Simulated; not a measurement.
Crystal: SnPt.

```
Pt Sn
1.0
     4.10140    0.00000    0.00000
    -2.05070    3.55192    0.00000
     0.00000    0.00000    5.44050
Pt Sn
2 2
Direct
  0.00000 0.00000 0.50000
  0.00000 0.00000 0.00000
  0.66667 0.33333 0.75000
  0.33333 0.66667 0.25000
```

* Program: an electronic-structure code
* Task: single point
* Functional: PBE
* Potentials or basis: built-in PAW
* Cutoff: 420 eV (not typed: the program's choice for these potentials)
* k mesh: 8 × 8 × 5
* Occupations: fermi-dirac, width 0.05 eV
* Spin: no spin polarisation

On this cell: pressure 7.7 GPa; largest force under 0.003 eV/Å; band gap on the k mesh none (metal or under the smearing width).

The same run follows on a disturbed copy (atoms moved at random, drawn with an rms of 0.05 Å):

```xyz
4
Lattice="4.1014 0.0000 0.0000 -2.0507 3.5519 0.0000 0.0000 0.0000 5.4405" Properties=species:S:1:pos:R:3 pbc="T T T"
Pt   -0.0266    0.0179    2.7687
Pt    0.0000    0.0012   -0.0064
Sn    1.9898    1.1461    4.1438
Sn   -0.0228    2.3977    1.3759
```

Question: What does the disturbed cell give?

Answer: The energy (extrapolated to zero smearing) moves by +14.4 meV/atom; pressure 8.1 GPa; largest force 0.998 eV/Å; band gap on the k mesh none (metal or under the smearing width).

Forces in eV/Å, atoms in the order of the input:
```
Pt  -0.186 -0.138 -0.731
Pt  -0.390 -0.128  0.910
Sn   0.535  0.493 -0.363
Sn   0.041 -0.227  0.184
```

Stress tensor (GPa, compression positive):
```
 9.51  0.97 -0.13
 0.97  6.61 -0.19
-0.13 -0.19  8.25
```

Of two timed runs behind this (PBE single point; inputs of 4 atoms), the shorter needed 3.7 s of wall time and the longer 30 s, on 2 threads of Arm Neoverse V1. Launch command: `dft run input.yaml --threads 2 --pin off --max-ram 5120MiB --backend cpu --events-out ev --progress --plain --runs-dir out`. The hosts were shared, and the program was a development build.
